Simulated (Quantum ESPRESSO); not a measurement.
# LaN: zone-centre phonons under several settings

```
La N
1.0
     4.45848    0.00000    0.00000
     0.00000    4.45848    0.00000
     0.00000    0.00000    3.75611
La N
2 2
Direct
  0.00000 0.50000 0.73851
  0.50000 0.00000 0.26149
  0.00000 0.00000 0.00000
  0.50000 0.50000 0.00000
```

The cell comes from a database or a generator and needn't be the stable form of this composition.

All runs used Quantum ESPRESSO 7.5; k mesh 4 × 4 × 6, shifted; relaxed cell; no spin polarisation; cutoff 612 eV; occupations smeared at first, fixed for the response.

```csv
level,potentials,volume (Å³/atom),lowest optical mode without the field (cm⁻¹),highest optical mode without the field (cm⁻¹),sum of the Born charges (e)
LDA,GBRV 1.5 LDA,16.89,159,433,-0.18
PW91,GBRV 1.5 PBE,18.80,151,410,-0.11
AM05,GBRV 1.5 PBE,17.74,154,420,-0.15
WC,GBRV 1.5 PBE,?,?,?,?
vdW-DF-cx,GBRV 1.5 PBE,17.43,156,428,-0.17
```

What stands in the row left open?

Volume 17.63 Å³/atom; lowest optical mode without the field 156 cm⁻¹; highest optical mode without the field 424 cm⁻¹; sum of the Born charges -0.16 e.

Caveats: the potentials were made for another functional, which shifts forces and pressure (some runs).

For the row left open. Caveat: the mesh is thin for the dielectric tensor, Born charges and intensities, which usually come out too large; the potentials were made for another functional, which shifts forces and pressure; the Born charges break their sum rule by 0.16 e, a sign of too thin a mesh.

Wall times: WC phonon run, 3.7 min; LDA phonon run, 3.8 min; AM05 phonon run, 3.9 min; PW91 phonon run, 4.3 min; vdW-DF-cx phonon run, 6.3 min. They ran on 4 MPI ranks of Intel Xeon 6975P-C (Granite Rapids). This isn't a like-for-like benchmark. The hosts were shared, so the times are rough.
